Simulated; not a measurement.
# YAu: LDA, GGA and meta-GGA on one cell, part 2 of 2

How much do pressure and electronic structure of YAu hang on the functional? The cell is held and solved under LDA, PBEsol, r²SCAN. Some runs scale the volume too.

Several functionals; a database cell (COD).

## Step 7: PBEsol, PAW, volume × 1.04

Contents of input.yaml:

```yaml
crystal:
  lattice:
    - [3.6058343182, 0.0, 0.0]
    - [0.0, 3.6058343182, 0.0]
    - [0.0, 0.0, 3.6058343182]
  atoms:
    - { symbol: "Y", position: [0.5, 0.5, 0.5] }
    - { symbol: Au, position: [0.0, 0.0, 0.0] }
kpoints:
  mp_grid: { grid: [10, 10, 10] }
scf:
  occupations: { method: fermi_dirac, width: 0.05 }
hamiltonian:
  xc: pbesol
  pseudopotentials: { kind: paw }
output:
  forces: true
  stress: true
  eigenvalues: true
  efg: { contact_densities: true }
```

Started as:

```console
> dft run input.yaml --threads 1 --pin off --max-ram 2048MiB --backend cpu --events-out ev --progress --plain --runs-dir out
```

Log, shortened:

```text
Y, Au: output.efg is read without spin–orbit coupling, which moves field gradients at and beside such atoms by some per cent and up to a factor of two; PAW files take it under magnetization.noncollinear and magnetization.spin_orbit
[...]
Pseudopotentials: kind: paw
Pseudopotential: Y, paw, valence charge 11, recommended cutoff 420 eV (normal)
Pseudopotential: Au, paw, valence charge 19, recommended cutoff 420 eV (normal)
Functional definition: PBEsol
[...]
Crystal: 2 atoms, lattice volume = 46.883 Å³
Basis set: ecut = 420 eV, 925 PW (Γ), exchange–correlation on 50×50×50 points (8 copies of the dense FFT grid, shifted against one another)
Bands: 19, of which v1, the nominal top of the filled ones, is band 15 counted from 1 (14 counted from 0)
Symmetry: 48 space group operations
Space group: Pm-3m (ITA 221), of the structure as read, at distance tolerance 3.6e-5 Å
k-points: 56 of 1000
[...]
  atom   1  Y      0.00000000     0.00000000     0.00000000
  atom   2  Au     0.00000000     0.00000000     0.00000000
[...]
--- Stress (GPa, compression-positive) ---
       -3.919605       0.000000       0.000000
       -0.000000      -3.919605      -0.000000
        0.000000       0.000000      -3.919605
  P = ⅓ Tr σ = -3.9196 GPa (-39.196 kbar)
--- PAW observables at the nuclei: V_zz in 10²¹ V/m², potentials from the cell's mean, atoms counted from 1 ---
  atom   1  Y  V_zz =    +0.000000   η = 0.0000   by run symmetry: forbidden
            electrostatic potential = -5720.248289 V   contact ρ = 443161.256712 e/Å³
  atom   2  Au V_zz =    -0.000000   η = 0.0000   by run symmetry: forbidden
            electrostatic potential = -16454.432780 V   contact ρ = 13062517.309298 e/Å³
--- Band table (eV; the first three rows and the last of 56) ---
  k-point 0: bands = ["-91.7378", "-43.0916", "-43.0916", "-43.0916", "-28.6818", "-8.5590", "-8.5590", "-8.5590", "6.9177", "8.8558", "8.8558", "10.0092", "10.0092", "10.0092", "15.1958", "15.1958", "18.6354", "18.6354", "18.6354"]
[...]
```

It took 5.3 s on 1 thread of Arm Neoverse V1, shared host; peak memory 0.39 GiB.

In short: pressure -3.92 GPa; no gap.

## Step 8: r²SCAN, LAPW

Contents of input.yaml:

```yaml
crystal:
  lattice:
    - [3.559, 0.0, 0.0]
    - [0.0, 3.559, 0.0]
    - [0.0, 0.0, 3.559]
  atoms:
    - { symbol: "Y", position: [0.5, 0.5, 0.5] }
    - { symbol: Au, position: [0.0, 0.0, 0.0] }
kpoints:
  mp_grid: { grid: [10, 10, 10] }
  band_path:
    path:
      - [0.0, 0.0, 0.0]
      - [0.0, 0.5, 0.0]
      - [0.5, 0.5, 0.0]
      - [0.0, 0.0, 0.0]
      - [0.5, 0.5, 0.5]
      - [0.0, 0.5, 0.0]
      - [0.5, 0.5, 0.5]
      - [0.5, 0.5, 0.0]
    npoints: 5
scf:
  occupations: { method: fermi_dirac, width: 0.05 }
hamiltonian:
  xc: r2scan
  pseudopotentials: { kind: all_electron, lapw: { basis_error: 0.001 } }
output:
  forces: true
  stress: true
  eigenvalues: true
```

Started as:

```console
> dft run input.yaml --threads 1 --pin off --max-ram 2048MiB --backend cpu --events-out ev --progress --plain --runs-dir out
```

Log, shortened:

```text
LAPW: plane waves up to 7.129 Å⁻¹, error target 1.0e-3 eV per atom; small_component_spin mean_spin; Y in spheres of 1.478 Å, 27 of its electrons in bands, Dirac shells []; Au in spheres of 1.604 Å, 33 of its electrons in bands, Dirac shells []
[...]
[... 3 set-up lines as earlier in the session ...]
Functional definition: r2SCAN
[...]
Crystal: 2 atoms, lattice volume = 45.080 Å³
Basis set: ecut = 193.64765681763907 eV, 257 PW (Γ), exchange–correlation at level 3
Bands: 36, of which v1, the nominal top of the filled ones, is band 30 counted from 1 (29 counted from 0)
[... 2 set-up lines as earlier in the session ...]
k-points: 56 of 1000
[...]
the basis was enlarged: its passes take 1.1 MiB over the memory plan, 1 of 1 planned eigensolver slots
[...]
SCF iter   9: F=-609421.314978 eV  HF=-609421.314978 eV  |F-HF|=6.17e-9  |Δ(HF+E_count)|=   3.65e-7  Δρ=9.43e-6  dr2=2.64e-8  dr2_τ=5.97e-9  ethr=5.23e-10  ⟨swp⟩=3.0  Hψ=6471  notcnv=0
[...]
NSCF: frozen V_eff on 36 k-points
SCF converged after 9 iterations
Free energy (F): -609421.314978 eV
[...]
E sigma→0 (E₀):  -609421.311073 eV
Entropy (-TS):   -0.007808 eV (-3.904 meV/atom)
Fermi energy:    17.993831 eV
[...]
--- Forces (eV/Å), atoms counted from 1 ---
  atom   1  Y     -0.00000000     0.00000000     0.00000000
  atom   2  Au    -0.00000000     0.00000000    -0.00000000
[...]
--- Stress (GPa, compression-positive) ---
        2.385221       0.000000       0.000000
        0.000000       2.385221       0.000000
        0.000000       0.000000       2.385221
  P = ⅓ Tr σ = 2.3852 GPa (23.852 kbar)
--- Band table (eV; the first three rows and the last of 56) ---
[...]
```

It took 30 s on 1 thread of Arm Neoverse V1, shared host; peak memory 0.47 GiB.

Result: pressure 2.39 GPa; no gap.

## Step 9: r²SCAN, PAW

input.yaml, as its differences from that of step 8:

```diff
@@ -25,3 +25,3 @@
   xc: r2scan
-  pseudopotentials: { kind: all_electron, lapw: { basis_error: 0.001 } }
+  pseudopotentials: { kind: paw }
 output:
@@ -30 +30,2 @@
   eigenvalues: true
+  efg: { contact_densities: true }
```

Started as:

```console
> dft run input.yaml --threads 1 --pin off --max-ram 2048MiB --backend cpu --events-out ev --progress --plain --runs-dir out
```

Log, shortened:

```text
Y, Au: output.efg is read without spin–orbit coupling, which moves field gradients at and beside such atoms by some per cent and up to a factor of two; PAW files take it under magnetization.noncollinear and magnetization.spin_orbit
[...]
[... 1 set-up line as earlier in the session ...]
Pseudopotential: Y, paw, valence charge 11, recommended cutoff 500 eV (meta_gga)
Pseudopotential: Au, paw, valence charge 19, recommended cutoff 500 eV (meta_gga)
[... 1 set-up line as earlier in the session ...]
[...]
Crystal: 2 atoms, lattice volume = 45.080 Å³
Basis set: ecut = 500 eV, 1189 PW (Γ), exchange–correlation on 108×108×108 points (64 copies of the dense FFT grid, shifted against one another)
Bands: 19, of which v1, the nominal top of the filled ones, is band 15 counted from 1 (14 counted from 0)
[... 2 set-up lines as earlier in the session ...]
[...]
  atom   1  Y      0.00000000    -0.00000000     0.00000000
  atom   2  Au    -0.00000000     0.00000000    -0.00000000
[...]
--- Stress (GPa, compression-positive) ---
        2.405116       0.000000       0.000000
        0.000000       2.405116       0.000000
        0.000000       0.000000       2.405116
  P = ⅓ Tr σ = 2.4051 GPa (24.051 kbar)
--- PAW observables at the nuclei: V_zz in 10²¹ V/m², potentials from the cell's mean, atoms counted from 1 ---
  atom   1  Y  V_zz =    +0.000000   η = 0.0000   by run symmetry: forbidden
            electrostatic potential = -5720.640482 V   contact ρ = 443570.300985 e/Å³
  atom   2  Au V_zz =    +0.000000   η = 0.0000   by run symmetry: forbidden
            electrostatic potential = -16455.681463 V   contact ρ = 13073244.399843 e/Å³
--- Band table (eV; the first three rows and the last of 56) ---
  k-point 0: bands = ["-93.1993", "-44.0045", "-44.0045", "-44.0045", "-29.4600", "-8.6454", "-8.6454", "-8.6454", "7.2196", "9.1643", "9.1643", "10.4626", "10.4626", "10.4626", "16.3366", "16.3366", "19.9348", "19.9348", "19.9348"]
[...]
```

Run time: 12 s. Hardware: 1 thread of Arm Neoverse V1, shared host; peak memory 0.47 GiB.

This run gives: pressure 2.41 GPa; no gap.

## Step 10: r²SCAN, LAPW, volume × 0.96

Contents of input.yaml:

```yaml
crystal:
  lattice:
    - [3.510899509, 0.0, 0.0]
    - [0.0, 3.510899509, 0.0]
    - [0.0, 0.0, 3.510899509]
  atoms:
    - { symbol: "Y", position: [0.5, 0.5, 0.5] }
    - { symbol: Au, position: [0.0, 0.0, 0.0] }
kpoints:
  mp_grid: { grid: [10, 10, 10] }
scf:
  occupations: { method: fermi_dirac, width: 0.05 }
hamiltonian:
  xc: r2scan
  pseudopotentials: { kind: all_electron, lapw: { basis_error: 0.001 } }
output:
  forces: true
  stress: true
  eigenvalues: true
```

Started as:

```console
> dft run input.yaml --threads 1 --pin off --max-ram 2048MiB --backend cpu --events-out ev --progress --plain --runs-dir out
```

Log, shortened:

```text
LAPW: plane waves up to 7.235 Å⁻¹, error target 1.0e-3 eV per atom; small_component_spin mean_spin; Y in spheres of 1.457 Å, 27 of its electrons in bands, Dirac shells []; Au in spheres of 1.584 Å, 33 of its electrons in bands, Dirac shells []
[...]
[... 4 set-up lines as earlier in the session ...]
[...]
Crystal: 2 atoms, lattice volume = 43.277 Å³
Basis set: ecut = 199.4573385399759 eV, 257 PW (Γ), exchange–correlation at level 3
Bands: 36, of which v1, the nominal top of the filled ones, is band 30 counted from 1 (29 counted from 0)
[... 1 set-up line as earlier in the session ...]
Space group: Pm-3m (ITA 221), of the structure as read, at distance tolerance 3.5e-5 Å
k-points: 56 of 1000
[...]
the basis was enlarged: its passes take 1.1 MiB over the memory plan, 1 of 1 planned eigensolver slots
[...]
SCF iter   9: F=-609421.262732 eV  HF=-609421.262732 eV  |F-HF|=2.79e-9  |Δ(HF+E_count)|=   3.15e-7  Δρ=1.05e-5  dr2=3.34e-8  dr2_τ=6.64e-9  ethr=5.02e-10  ⟨swp⟩=3.0  Hψ=6484  notcnv=0
[...]
SCF converged after 9 iterations
Free energy (F): -609421.262732 eV
[...]
E sigma→0 (E₀):  -609421.258603 eV
Entropy (-TS):   -0.008258 eV (-4.129 meV/atom)
Fermi energy:    18.886893 eV
[...]
--- Forces (eV/Å), atoms counted from 1 ---
  atom   1  Y     -0.00000000     0.00000000    -0.00000000
  atom   2  Au     0.00000000     0.00000000     0.00000000
[...]
--- Stress (GPa, compression-positive) ---
        7.069097      -0.000000      -0.000000
       -0.000000       7.069097      -0.000000
       -0.000000      -0.000000       7.069097
  P = ⅓ Tr σ = 7.0691 GPa (70.691 kbar)
--- Band table (eV; the first three rows and the last of 56) ---
[...]
```

Wall time 27 s (1 thread of Arm Neoverse V1, shared host); peak memory 0.46 GiB.

Result: pressure 7.07 GPa; no gap.

## Step 11: r²SCAN, PAW, volume × 0.96

input.yaml, as its differences from that of step 10:

```diff
@@ -14,3 +14,3 @@
   xc: r2scan
-  pseudopotentials: { kind: all_electron, lapw: { basis_error: 0.001 } }
+  pseudopotentials: { kind: paw }
 output:
@@ -19 +19,6 @@
   eigenvalues: true
+  efg: { contact_densities: true }
+  write_density: true
+  write_potential: true
+  elf: true
+  volumetric_format: npy
```

Started as:

```console
> dft run input.yaml --threads 1 --pin off --max-ram 2048MiB --backend cpu --events-out ev --progress --plain --runs-dir out
```

Log, shortened:

```text
Y, Au: output.efg is read without spin–orbit coupling, which moves field gradients at and beside such atoms by some per cent and up to a factor of two; PAW files take it under magnetization.noncollinear and magnetization.spin_orbit
[...]
[... 4 set-up lines as earlier in the session ...]
[...]
Crystal: 2 atoms, lattice volume = 43.277 Å³
Basis set: ecut = 500 eV, 1045 PW (Γ), exchange–correlation on 108×108×108 points (64 copies of the dense FFT grid, shifted against one another)
Bands: 19, of which v1, the nominal top of the filled ones, is band 15 counted from 1 (14 counted from 0)
[... 2 set-up lines as earlier in the session ...]
[...]
  atom   1  Y      0.00000000     0.00000000    -0.00000000
  atom   2  Au    -0.00000000    -0.00000000    -0.00000000
[...]
--- Stress (GPa, compression-positive) ---
        7.093223       0.000000       0.000000
        0.000000       7.093223       0.000000
        0.000000       0.000000       7.093223
  P = ⅓ Tr σ = 7.0932 GPa (70.932 kbar)
--- PAW observables at the nuclei: V_zz in 10²¹ V/m², potentials from the cell's mean, atoms counted from 1 ---
  atom   1  Y  V_zz =    +0.000000   η = 0.0000   by run symmetry: forbidden
            electrostatic potential = -5721.717753 V   contact ρ = 443571.097675 e/Å³
  atom   2  Au V_zz =    +0.000000   η = 0.0000   by run symmetry: forbidden
            electrostatic potential = -16456.471772 V   contact ρ = 13073267.156089 e/Å³
--- Band table (eV; the first three rows and the last of 56) ---
  k-point 0: bands = ["-92.5591", "-43.3664", "-43.3664", "-43.3664", "-28.5834", "-7.7681", "-7.7681", "-7.7681", "7.7755", "9.6848", "9.6848", "11.0923", "11.0923", "11.0923", "17.1348", "17.1348", "20.8976", "20.8976", "20.8976"]
[...]
```

Wall time 12 s (1 thread of Arm Neoverse V1, shared host); peak memory 0.47 GiB.

In short: pressure 7.09 GPa; no gap.

## Step 12: Functionals side by side

```
                        run  pressure (GPa)  SCF cycles, by the record's count
                  LDA, LAPW           -3.44                                 11
                   LDA, PAW           -3.44                                  6
               PBEsol, LAPW           -0.54                                 12
                PBEsol, PAW           -0.54                                  6
PBEsol, LAPW, volume × 1.04           -3.93                                 10
 PBEsol, PAW, volume × 1.04           -3.92                                  6
               r²SCAN, LAPW            2.39                                  9
                r²SCAN, PAW            2.41                                  7
r²SCAN, LAPW, volume × 0.96            7.07                                  9
 r²SCAN, PAW, volume × 0.96            7.09                                  7
```

## Step 13: Outcome

What follows sums up all 2 parts.

| quantity | value |
| --- | --- |
| pressure, LDA (LAPW) | -3.44 GPa |
| pressure, PBEsol (LAPW) | -0.54 GPa |
| pressure, r²SCAN (LAPW) | 2.39 GPa |
| pressure, PBEsol, LAPW, volume × 1.04 | -3.93 GPa |
| pressure, r²SCAN, LAPW, volume × 0.96 | 7.07 GPa |

**Reading.** At the same cell the pressure rises in the order LDA (-3.4 GPa) < PBEsol (-0.5 GPa) < r²SCAN (2.4 GPa) (LAPW): the lower it is, the smaller the cell that the functional wants. A straight line through the two PBEsol volumes puts zero pressure near 22.39 Å³/atom. A straight line through the two r²SCAN volumes puts zero pressure near 23.00 Å³/atom. Over the pairs set side by side here (LDA, PBEsol, PBEsol, r²SCAN, r²SCAN), PAW stays within 0.03 GPa of LAPW. Spin-orbit coupling is left out, though the cell holds Au; in elements this heavy it can shift bands and gaps by tenths of an eV.
